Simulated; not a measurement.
ZnSnN2: 67Zn NMR of the central transition

Cell: a Materials Project structure (computed, not necessarily an observed phase), atoms as given.

Space group Pna2_1 (No. 33); a = 5.8543, b = 6.7375, c = 5.4806 Å.

```
site  Wyckoff  site symmetry       x       y       z
  Zn       4a              1  0.5831  0.8749  0.9988
  Sn       4a              1  0.5884  0.3751  0.9993
  N9       4a              1  0.5824  0.3744  0.3784
 N13       4a              1  0.5797  0.8758  0.3736
```

One atom of each set is listed.

Computed with an electronic-structure code: DFT, PBEsol, plane waves and PAW, scalar-relativistic, 420 eV cutoff, Γ-centred 5×4×5 k-points, Fermi–Dirac smearing 0.02 eV.

67Zn has I = 5/2 and Q = 122.0 mb (Pyykkö 2018); at 11.7 T its Larmor frequency is ν₀ = 31.2 MHz. Only the quadrupole interaction is simulated: positions count from each site's isotropic chemical shift, and J coupling is left out, as are shift anisotropy and dipolar coupling, which fast spinning averages.

(1) Simulate the second-order pattern (fast magic-angle spinning, Gaussian broadening 0.09 kHz) of site Zn (4 N at 2.05–2.07 Å).

Results:

(1) The calculation gives C_Q = -2.00 MHz and η = 0.70, so ν_Q = 0.300 MHz and the centre of gravity lies at -28.5 ppm (-0.890 kHz).

offset (kHz), height and a bar:
```
   -2.169          0 
   -2.071          4 #
   -1.973          9 ###
   -1.874         10 ###
   -1.776         19 ######
   -1.678         24 #######
   -1.580         26 ########
   -1.482         28 ########
   -1.384         31 #########
   -1.286         35 ###########
   -1.188         52 ################
   -1.089        100 ##############################
   -0.991         84 #########################
   -0.893         81 ########################
   -0.795         92 ############################
   -0.697         73 ######################
   -0.599         58 #################
   -0.501         50 ###############
   -0.403         45 #############
   -0.305         41 ############
   -0.206         38 ###########
   -0.108         34 ##########
   -0.010         13 ####
    0.088          0
```

With a gap of 0.16 eV under a smearing of 0.02 eV the band edges are partly filled, so small gradients can hang on the smearing and the k-mesh.

Cost: the run behind this (16 atoms in its input) took 2.1 min on one thread of Intel Xeon at 2.5 GHz (Skylake/Cascade Lake), with a peak memory of 0.71 GiB. Launch command: `dft run input.yaml --threads 1 --pin off --max-ram 3072MiB --backend cpu --events-out ev --progress --plain --runs-dir out`. The host was shared, so the time is rough. The program was a development build.
